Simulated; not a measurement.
Input of a run:

Contents of input.yaml:

```yaml
crystal:
  lattice:
    - [3.355, 0.0, 0.0]
    - [-1.6775, 2.9055152297, 0.0]
    - [0.0, 0.0, 6.134]
  atoms:
    - { symbol: Se, position: [0.6666666667, 0.3333333333, 0.75] }
    - { symbol: Se, position: [0.3333333333, 0.6666666667, 0.25] }
    - { symbol: V, position: [0.0, 0.0, 0.0], spin: 2.0 }
hamiltonian:
  xc: rpbe
  pseudopotentials: { kind: paw }
magnetization:
  spin_polarized: true
kpoints:
  mp_grid: { grid: [9, 9, 5] }
scf:
  occupations: { method: gaussian, width: 0.1 }
output:
  forces: true
  stress: true
  eigenvalues: true
  write_density: true
  write_potential: true
  elf: true
  volumetric_format: npy
```

Potentials or basis: built-in PAW.

Command:

```console
$ dft run input.yaml --threads 2 --pin off --max-ram 5632MiB --backend cpu --events-out ev --progress --plain --runs-dir out
```

(1) Estimate the absolute moment.

(2) Predict the net moment.

(3) Predict the pressure.

(4) Predict the largest force.

## Answers

(1) 1.02 μB per cell.

(2) 0.74 μB per cell.

(3) 5.7 GPa.

(4) 0.456 eV/Å.

Caveat: this functional lacks dispersion, which binds the layers, so the pressure and a relaxed spacing across them are unreliable; the PAW data sets come from PBE, with cores solved anew for the run's functional, which leaves a small shift of forces and pressure.

Run time: a run of the RPBE single point behind this (3 atoms in its input) needed 7.6 s on 2 threads of Arm Neoverse V2, with a peak memory of 0.44 GiB. The host was shared, and the program was a development build.
